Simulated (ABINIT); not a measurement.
# Ti2Co (Fd-3m) in ABINIT: reference runs

Reference runs on Ti2Co: the cell as given.

Everything below comes from runs of ABINIT 10.8.3 (patched build). Logs are shortened: lines on timing, memory, paths and dates and some standing lists are left out, and cuts for length are marked. The log counts tension as positive stress, the text compression.

## (1) Starting point

Symmetry: Fd-3m, No. 227, cubic system. Conventional cell: a = 6.730 Å, b = 6.730 Å, c = 6.730 Å, α = 90.00°, β = 90.00°, γ = 90.00°. Around Co (site symmetry -43m) lie 12 Ti at 2.79 Å and 4 Co at 2.91 Å. Ti (site symmetry -3m) is surrounded by 6 Ti at 2.38 Å.

## (2) Single point, PBE, collinear spin, ferromagnetic start

run.abi

```
pp_dirpath "./"
pseudos "Co.GGA_PBE-JTH.xml, Ti.GGA_PBE-JTH.xml"

structure "poscar:POSCAR"
natom 6

ecut 707.496042 eV
pawecutdg 48.0
pawxcdev 0

kptopt 1
ngkpt 7 7 7
nshiftk 1
shiftk 0.0 0.0 0.0

ixc 11

nband 52
occopt 3
tsmear 0.00183747

nsppol 2
spinat
     0.0000000000     0.0000000000     2.0000000000
     0.0000000000     0.0000000000     2.0000000000
     0.0000000000     0.0000000000     1.0000000000
     0.0000000000     0.0000000000     1.0000000000
     0.0000000000     0.0000000000     1.0000000000
     0.0000000000     0.0000000000     1.0000000000

nstep 100
tolvrs 1.0e-9

iomode 3
prtwf 0
prteig 0
prtebands 0
enunit 2
prtden 1
prtvha 1
prtvclmb 1
prtpot 1
```

POSCAR

```
Ti2Co
1.0
    0.0000000000      3.3650000000      3.3650000000
    3.3650000000      0.0000000000      3.3650000000
    3.3650000000      3.3650000000      0.0000000000
Co Ti
2 4
Direct
    0.7500000000      0.7500000000      0.7500000000  Co
    0.5000000000      0.5000000000      0.5000000000  Co
    0.1250000000      0.6250000000      0.1250000000  Ti
    0.1250000000      0.1250000000      0.6250000000  Ti
    0.6250000000      0.1250000000      0.1250000000  Ti
    0.1250000000      0.1250000000      0.1250000000  Ti
```

Potentials or basis: JTH PAW PBE v2.0.

Command:

```
mpirun --bind-to none -np 4 abinit run.abi > log 2>&1
```

run.abo:

```text
.Version 10.8.3 of ABINIT
 Symmetries : space group Fd -3 m (#227); Bravais cF (face-center cubic)
================================================================================
 Values of the parameters that define the memory need of the present run
     intxc =       0    ionmov =       0      iscf =      17    lmnmax =      18
     lnmax =       6     mgfft =      45  mpssoang =       3    mqgrid =    3001
     natom =       6  nloc_mem =       2    nspden =       2   nspinor =       1
    nsppol =       2      nsym =      48    n1xccc =       1    ntypat =       2
    occopt =       3   xclevel =       2
       mpw =        3278          nfft =       91125          nkpt =          20
Pmy_natom=         2
 PAW method is used; the additional fine FFT grid is defined by:
   mgfftf=        60    nfftf =    216000
================================================================================
================================================================================

--------------------------------------------------------------------------------
------------- Echo of variables that govern the present computation ------------
--------------------------------------------------------------------------------
 -outvars: echo values of preprocessed input variables --------
            acell      1.0000000000E+00  1.0000000000E+00  1.0000000000E+00 Bohr
              amu      5.89332000E+01  4.78800000E+01
             ecut      2.60000000E+01 Hartree
           enunit           2
              ixc          11
         kptrlatt        7    0    0      0    7    0      0    0    7
          kptrlen      6.29501796E+01
            natom           6
            nband          52
            ngfft          45      45      45
          ngfftdg          60      60      60
             nkpt          20
           nspden           2
           nsppol           2
            nstep         100
             nsym          48
           ntypat           2
           occopt           3
        pawecutdg      4.80000000E+01 Hartree
         pawxcdev           0
        prtebands           0
           prteig           0
           prtpot           1
         prtvclmb           1
           prtvha           1
            prtwf           0
            rprim      0.0000000000E+00  6.3589284137E+00  6.3589284137E+00
                       6.3589284137E+00  0.0000000000E+00  6.3589284137E+00
                       6.3589284137E+00  6.3589284137E+00  0.0000000000E+00
          spgroup         227
           spinat      0.0000000000E+00  0.0000000000E+00  2.0000000000E+00
                       0.0000000000E+00  0.0000000000E+00  2.0000000000E+00
                       0.0000000000E+00  0.0000000000E+00  1.0000000000E+00
                       0.0000000000E+00  0.0000000000E+00  1.0000000000E+00
                       0.0000000000E+00  0.0000000000E+00  1.0000000000E+00
                       0.0000000000E+00  0.0000000000E+00  1.0000000000E+00
           tolvrs      1.00000000E-09
           tsmear      1.83747000E-03 Hartree
            typat      1  1  2  2  2  2
           useylm           1
           xangst      5.0475000000E+00  5.0475000000E+00  5.0475000000E+00
                       3.3650000000E+00  3.3650000000E+00  3.3650000000E+00
                       2.5237500000E+00  8.4125000000E-01  2.5237500000E+00
                       2.5237500000E+00  2.5237500000E+00  8.4125000000E-01
                       8.4125000000E-01  2.5237500000E+00  2.5237500000E+00
                       8.4125000000E-01  8.4125000000E-01  8.4125000000E-01
            xcart      9.5383926205E+00  9.5383926205E+00  9.5383926205E+00
                       6.3589284137E+00  6.3589284137E+00  6.3589284137E+00
                       4.7691963103E+00  1.5897321034E+00  4.7691963103E+00
                       4.7691963103E+00  4.7691963103E+00  1.5897321034E+00
                       1.5897321034E+00  4.7691963103E+00  4.7691963103E+00
                       1.5897321034E+00  1.5897321034E+00  1.5897321034E+00
             xred      7.5000000000E-01  7.5000000000E-01  7.5000000000E-01
                       5.0000000000E-01  5.0000000000E-01  5.0000000000E-01
                       1.2500000000E-01  6.2500000000E-01  1.2500000000E-01
                       1.2500000000E-01  1.2500000000E-01  6.2500000000E-01
                       6.2500000000E-01  1.2500000000E-01  1.2500000000E-01
[... 225 lines left out ...]
   0.33277    0.33277    0.34826    0.34826    0.34826    0.35204    0.35204    0.39226
   0.39226    0.39226    0.39330    0.39330    0.54308    0.54308    0.54308    0.55322
   0.55322    0.55322    0.55841    0.56212
      occupation numbers for kpt#   1
   1.00000    1.00000    1.00000    1.00000    1.00000    1.00000    1.00000    1.00000
   1.00000    1.00000    1.00000    1.00000    1.00000    1.00000    1.00000    1.00000
   1.00000    1.00000    1.00000    1.00000    1.00000    1.00000    1.00000    1.00000
   1.00000    1.00000    1.00000    1.00000    1.00000    1.00000    1.00000    1.00000
   1.00000    1.00000    1.00000    1.00000    1.00000    1.00000    1.00000    0.89070
   0.89070    0.89070    0.82258    0.82258    0.00000    0.00000    0.00000    0.00000
   0.00000    0.00000    0.00000    0.00000
 prteigrs : prtvol=0 or 1, do not print more k-points.

 Eigenvalues (hartree) for nkpt=  20  k points, SPIN DOWN:
 kpt#   1, nband= 52, wtk=  0.00292, kpt=  0.0000  0.0000  0.0000 (reduced coord)
  -3.06549   -3.06535   -1.71602   -1.71602   -1.71602   -1.71543   -1.71543   -1.71543
  -1.67116   -1.64483   -1.64483   -1.64483   -0.86500   -0.81285   -0.81285   -0.81285
  -0.79594   -0.79594   -0.75668   -0.75668   -0.75668   -0.74747   -0.74747   -0.74747
   0.15492    0.23680    0.30245    0.30245    0.30245    0.31258    0.31258    0.31258
   0.34624    0.34624    0.36102    0.36102    0.36616    0.36616    0.36616    0.40246
   0.40246    0.40479    0.40479    0.40479    0.54179    0.54179    0.54179    0.55377
   0.55377    0.55377    0.56029    0.56142
      occupation numbers for kpt#   1
   1.00000    1.00000    1.00000    1.00000    1.00000    1.00000    1.00000    1.00000
   1.00000    1.00000    1.00000    1.00000    1.00000    1.00000    1.00000    1.00000
   1.00000    1.00000    1.00000    1.00000    1.00000    1.00000    1.00000    1.00000
   1.00000    1.00000    1.00000    1.00000    1.00000    1.00000    1.00000    1.00000
   1.00000    1.00000    1.00000    1.00000    1.00000    1.00000    1.00000    0.03074
   0.03074    0.00882    0.00882    0.00882    0.00000    0.00000    0.00000    0.00000
   0.00000    0.00000    0.00000    0.00000
 prteigrs : prtvol=0 or 1, do not print more k-points.

 Fermi (or HOMO) energy (eV) =  10.77896   Average Vxc (eV)= -12.25419
 Eigenvalues (   eV  ) for nkpt=  20  k points, SPIN UP:
 kpt#   1, nband= 52, wtk=  0.00292, kpt=  0.0000  0.0000  0.0000 (reduced coord)
 -84.05289  -84.04903  -47.31555  -47.31555  -47.31555  -47.30006  -47.30006  -47.30006
 -45.48974  -44.77151  -44.77151  -44.77151  -23.57814  -22.13185  -22.13185  -22.13185
 -21.66238  -21.66238  -20.59141  -20.59141  -20.59141  -20.36483  -20.36483  -20.36483
   4.23435    6.41117    8.08707    8.08707    8.08707    8.44921    8.44921    8.44921
   9.05512    9.05512    9.47658    9.47658    9.47658    9.57938    9.57938   10.67407
  10.67407   10.67407   10.70227   10.70227   14.77794   14.77794   14.77794   15.05375
  15.05375   15.05393   15.19498   15.29608
 prteigrs : prtvol=0 or 1, do not print more k-points.

 Eigenvalues (   eV  ) for nkpt=  20  k points, SPIN DOWN:
 kpt#   1, nband= 52, wtk=  0.00292, kpt=  0.0000  0.0000  0.0000 (reduced coord)
 -83.41632  -83.41235  -46.69526  -46.69526  -46.69526  -46.67927  -46.67927  -46.67927
 -45.47459  -44.75797  -44.75797  -44.75797  -23.53775  -22.11884  -22.11884  -22.11884
 -21.65873  -21.65873  -20.59038  -20.59038  -20.59038  -20.33978  -20.33978  -20.33978
   4.21558    6.44352    8.23009    8.23009    8.23009    8.50566    8.50566    8.50566
   9.42155    9.42155    9.82394    9.82394    9.96359    9.96359    9.96359   10.95151
  10.95151   11.01503   11.01503   11.01503   14.74280   14.74280   14.74280   15.06882
  15.06883   15.06885   15.24617   15.27694
 prteigrs : prtvol=0 or 1, do not print more k-points.

--- !EnergyTerms
iteration_state     : {dtset: 1, }
comment             : Components of total free energy in Hartree
kinetic             :  5.57514236331708E+01
hartree             :  1.18202172869165E+02
xc                  : -1.95794306592993E+01
Ewald energy        : -3.72814765608643E+02
psp_core            :  2.10833501551855E+01
local_psp           : -3.80261483079476E+02
PAW spherical_terms :  5.03327720327227E+01
internal            : -5.27285960657175E+02
'-kT*entropy'       : -2.54010031638753E-03
total_energy        : -5.27288500757491E+02
total_energy_eV     : -1.43482510571763E+04
...

--- !EnergyTermsDC
iteration_state     : {dtset: 1, }
comment             : '"Double-counting" decomposition of free energy'
band_energy         : -5.37395358702290E+01
Ewald energy        : -3.72814765608643E+02
psp_core            :  2.10833501551855E+01
xc_dc               : -1.14677274609596E+02
PAW spherical_terms : -7.13773311145837E+00
internal            : -5.27285959044741E+02
'-kT*entropy'       : -2.54010031638753E-03
total_energy_dc     : -5.27288499145057E+02
total_energy_dc_eV  : -1.43482510132998E+04
...

--- !EnergyTermsWithPAWCore
iteration_state     : {dtset: 1, }
comment             : 'Components of total free energy, including PAW core contributions'
Total energy        : -6.20201123804076E+03
Total energy DC     : -6.20201123642832E+03
Total energy (eV)   : -1.68765323300242E+05
Total energy DC (eV): -1.68765323256365E+05
...

 Cartesian components of stress tensor (hartree/bohr^3)
  sigma(1 1)= -8.15087485E-04  sigma(3 2)=  0.00000000E+00
  sigma(2 2)= -8.15087485E-04  sigma(3 1)=  0.00000000E+00
  sigma(3 3)= -8.15087485E-04  sigma(2 1)=  0.00000000E+00

-Cartesian components of stress tensor (GPa)         [Pressure=  2.3981E+01 GPa]
- sigma(1 1)= -2.39807017E+01  sigma(3 2)=  0.00000000E+00
- sigma(2 2)= -2.39807017E+01  sigma(3 1)=  0.00000000E+00
- sigma(3 3)= -2.39807017E+01  sigma(2 1)=  0.00000000E+00

== END DATASET(S) ==============================================================
================================================================================

 -outvars: echo values of variables after computation  --------
            acell      1.0000000000E+00  1.0000000000E+00  1.0000000000E+00 Bohr
           etotal     -5.2728849915E+02
            fcart      2.0951618434E-30 -3.6389653069E-30  7.7190173177E-31
                      -1.2129884356E-30  9.9244508370E-31  1.1027167597E-31
                      -2.2054335193E-31  6.6163005580E-31 -2.2054335193E-31
                      -2.2054335193E-31  6.6163005580E-31 -2.2054335193E-31
                      -2.2054335193E-31  6.6163005580E-31 -2.2054335193E-31
                      -2.2054335193E-31  6.6163005580E-31 -2.2054335193E-31
            rprim      0.0000000000E+00  6.3589284137E+00  6.3589284137E+00
                       6.3589284137E+00  0.0000000000E+00  6.3589284137E+00
                       6.3589284137E+00  6.3589284137E+00  0.0000000000E+00
           strten     -8.1508748513E-04 -8.1508748513E-04 -8.1508748513E-04
                       0.0000000000E+00  0.0000000000E+00  0.0000000000E+00
           xangst      5.0475000000E+00  5.0475000000E+00  5.0475000000E+00
                       3.3650000000E+00  3.3650000000E+00  3.3650000000E+00
                       2.5237500000E+00  8.4125000000E-01  2.5237500000E+00
                       2.5237500000E+00  2.5237500000E+00  8.4125000000E-01
                       8.4125000000E-01  2.5237500000E+00  2.5237500000E+00
                       8.4125000000E-01  8.4125000000E-01  8.4125000000E-01
             xred      7.5000000000E-01  7.5000000000E-01  7.5000000000E-01
                       5.0000000000E-01  5.0000000000E-01  5.0000000000E-01
                       1.2500000000E-01  6.2500000000E-01  1.2500000000E-01
                       1.2500000000E-01  1.2500000000E-01  6.2500000000E-01
                       6.2500000000E-01  1.2500000000E-01  1.2500000000E-01
                       1.2500000000E-01  1.2500000000E-01  1.2500000000E-01
 Calculation completed.
```

It took 5.5 min on 4 MPI ranks of Arm Neoverse V2, shared host; peak memory 1 GiB.

What came out:

```yaml
Free_energy: -14348.2510 eV
Pressure: 24.0 GPa
Band_gap_on_the_k_mesh: none (metal or under the smearing width)
Net_moment: 1.03 μB per cell
Site_moments: Co +0.54; Ti +0.01 μB
```

Levels at points of the mesh, in eV from the Fermi level:
Spin up:
| k point | band 38 | band 39 | band 40 | band 41 | band 42 | band 43 | band 44 | band 45 | band 46 | band 47 |
| --- | --- | --- | --- | --- | --- | --- | --- | --- | --- | --- |
| (0.00, 0.00, 0.00) | -1.20 | -1.20 | -0.10 | -0.10 | -0.10 | -0.08 | -0.08 | 4.00 | 4.00 | 4.00 |
Spin down:
```csv
k point,band 38,band 39,band 40,band 41,band 42,band 43
"(0.00, 0.00, 0.00)",-0.82,-0.82,0.17,0.17,0.24,0.24
```

Caveat: small starting moments can end in a higher magnetic state in this program; so large a pressure means that the cell lies far from this level's equilibrium, or that cutoff or potentials fall short; the atomic spheres overlap.

## (3) Single point, PBE, collinear spin, ferromagnetic start

run.py

```python
import json, os
import numpy as np
from ase.units import GPa
from ase.calculators.abinit import Abinit, AbinitProfile
from ase.io import read

atoms = read('POSCAR')
atoms.set_initial_magnetic_moments([2.0, 2.0, 1.0, 1.0, 1.0, 1.0])

profile = AbinitProfile(command='mpirun --bind-to none -np 4 abinit', pp_paths=[os.path.abspath('pseudos')])
params = dict(
    pps='pawxml', xc='PBE',
    ecut=707.496,
    pawecutdg=1306.1465,
    pawxcdev=0,
    kptopt=1,
    ngkpt=[7, 7, 7],
    nshiftk=1,
    shiftk=[0.0, 0.0, 0.0],
    ixc=11,
    nband=52,
    occopt=3,
    tsmear=0.05,
    nstep=100,
    tolvrs=1e-09,
    prtwf=0,
    prtden=0,
)

atoms.calc = Abinit(profile=profile, directory='run', **params)
energy = atoms.get_potential_energy()
forces = atoms.get_forces()
stress = atoms.get_stress()
print(f'energy {energy:.6f} eV')
print('forces (eV/A)')
print(np.round(forces, 5))
print('stress (GPa, Voigt, tension positive)', np.round(stress / GPa, 4))
json.dump(dict(energy=energy, forces=forces.tolist(), stress=stress.tolist(), cell=atoms.cell.tolist(), frac=atoms.get_scaled_positions(wrap=False).tolist()), open('results.json', 'w'))
```

POSCAR

```
Ti2Co
1.0
    0.0000000000      3.3650000000      3.3650000000
    3.3650000000      0.0000000000      3.3650000000
    3.3650000000      3.3650000000      0.0000000000
Co Ti
2 4
Direct
    0.7500000000      0.7500000000      0.7500000000
    0.5000000000      0.5000000000      0.5000000000
    0.1250000000      0.6250000000      0.1250000000
    0.1250000000      0.1250000000      0.6250000000
    0.6250000000      0.1250000000      0.1250000000
    0.1250000000      0.1250000000      0.1250000000
```

Potentials or basis: JTH PAW PBE v2.0.

Command:

```
python run.py
```

It took 5.6 min on 4 threads of Arm Neoverse V2, shared host; peak memory 0.96 GiB.

The run converged. Its results:

| Quantity | Value |
| --- | --- |
| Free energy | -14348.2510 eV |
| Pressure | 24.0 GPa |
| Band gap on the k mesh | none (metal or under the smearing width) |
| Net moment | 1.03 μB per cell |
| Site moments | Co +0.54; Ti +0.01 μB |

Levels at points of the mesh, in eV from the Fermi level:
Spin up:
```
           k point  band 39  band 40  band 41  band 42  band 43  band 44  band 45  band 46
(0.00, 0.00, 0.00)    -1.20    -0.10    -0.10    -0.10    -0.08    -0.08     4.00     4.00
```
Spin down:
```tsv
k point	band 36	band 37	band 38	band 39	band 40	band 41	band 42	band 43	band 44	band 45
(0.00, 0.00, 0.00)	-0.96	-0.82	-0.82	-0.82	0.17	0.17	0.24	0.24	0.24	3.96
```

Caveat: small starting moments can end in a higher magnetic state in this program; so large a pressure means that the cell lies far from this level's equilibrium, or that cutoff or potentials fall short; the atomic spheres overlap.
